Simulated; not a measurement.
## A run on SiO2 that went wrong

Intended: SiO2, PBE, plane waves and PAW. The input:

```yaml
crystal:
  lattice:
    - [-2.37405, 2.37405, 3.744]
    - [2.37405, -2.37405, 3.744]
    - [2.37405, 2.37405, -3.744]
  atoms:
    - { symbol: Si, position: [0.0, 0.0, 0.0] }
    - { symbol: Si, position: [0.75, 0.25, 0.5] }
    - { symbol: O, position: [0.99838, 0.625, 0.87338] }
    - { symbol: O, position: [0.375, 0.24838, 0.37338] }
    - { symbol: O, position: [0.75162, 0.125, 0.12662] }
    - { symbol: O, position: [0.875, 0.00162, 0.62662] }
basis:
  ecutwfc: 420
kpoints:
  mp_grid: { grid: [8, 8, 8] }
hamiltonian:
  xc: pbe
scf:
  occupations: { method: gaussian, width: 0.02 }
  max_iter: 2
  convergence: { accept_max_iter: true }
  initial_density: { chi_scale: 0, normalization: atom }
output:
  forces: true
  stress: true
  eigenvalues: true
```

Command:

```bash
dft run input.yaml --threads 1 --pin off --max-ram 2560MiB --backend cpu --events-out ev --progress --plain --runs-dir out
```

From the log (HF is the Harris–Foulkes energy, dr2 the density residual in eV):

```text
Warning: output.stress: scf.convergence.accept_max_iter lets an SCF close with its threshold on dr2 unmet. What such a close leaves in the stress no threshold then bounds, and a free energy that looks settled does not show it. To mend it, remove scf.convergence.accept_max_iter
Pseudopotential: Si, paw, valence charge 4, recommended cutoff 420 eV (normal)
Pseudopotential: O, paw, valence charge 6, recommended cutoff 420 eV (normal)
Crystal: 6 atoms, lattice volume = 84.406 Å³
Basis set: ecut = 420 eV, 1637 PW (Γ), exchange–correlation on 72×72×72 points (8 copies of the dense FFT grid, shifted against one another)
Bands: 22, of which v1, the nominal top of the filled ones, is band 16 counted from 1 (15 counted from 0)
Symmetry: 8 space group operations
Space group: I-42d (ITA 122), of the structure as read, at distance tolerance 4.4e-5 Å
k-points: 59 of 512 (time reversal used)
Initial density: superposition of atomic densities
SCF iter   1: HF=-3554.247491 eV  Δρ=1.61e-1  dr2=1.99e1
SCF iter   2: F=-3546.906785 eV  HF=-3548.810493 eV  Δρ=8.15e-2  dr2=2.50e0
stopped at the declared iteration budget: scf.max_iter = 2 spent with dr2 = 2.5e0 eV against the standard gate 1.0e-7 eV (scf.convergence.accept_max_iter; the run is reported unconverged — every observable carries the unconverged density's error)
SCF 1 stopped at its iteration budget after 2 iterations (unconverged): F = -3546.906785 eV  dr2 = 2.50e0
SCF stopped at the declared iteration budget after 2 iterations (unconverged)
Free energy (F): -3546.906785 eV
E sigma→0 (E₀):  -3546.906785 eV
Fermi energy:    4.485329 eV
--- Forces (eV/Å), atoms counted from 1 ---
  atom   1  Si     0.00000000    -0.00000000     0.00000000
  atom   2  Si     0.00000000     0.00000000     0.00000000
  atom   3  O     -0.00000000     0.51172309     0.00000000
  atom   4  O      0.51172309     0.00000000     0.00000000
  atom   5  O     -0.00000000    -0.51172309     0.00000000
  atom   6  O     -0.51172309     0.00000000     0.00000000
--- Stress (GPa, compression-positive) ---
        7.081177       0.000000       0.000000
        0.000000       7.081177       0.000000
        0.000000       0.000000       4.995911
  P = ⅓ Tr σ = 6.3861 GPa (63.861 kbar)
```

Task: What is the cause?
A. One k-point for a metal
B. Lattice vectors converted from bohr twice
C. No spin polarisation on a magnet
D. A Hubbard U on a shell that the atom lacks
E. An unconverged density accepted at the iteration limit

Result: E. The numbers come from a density that isn't self-consistent. The cure is a higher limit and no acceptance.

Fix (which also takes the starting density of the reference run):

```diff
 scf:
-  max_iter: 2
-  convergence: { accept_max_iter: true }
-  initial_density: { chi_scale: 0, normalization: atom }
```

The mended run converges, with a pressure of 3.52 GPa, a gap on the mesh of 6.04 eV.

The mended run took 15 s on 1 thread of Arm Neoverse V2 (shared host), peak memory 0.35 GiB.

This form isn't the usual stable structure of the compound.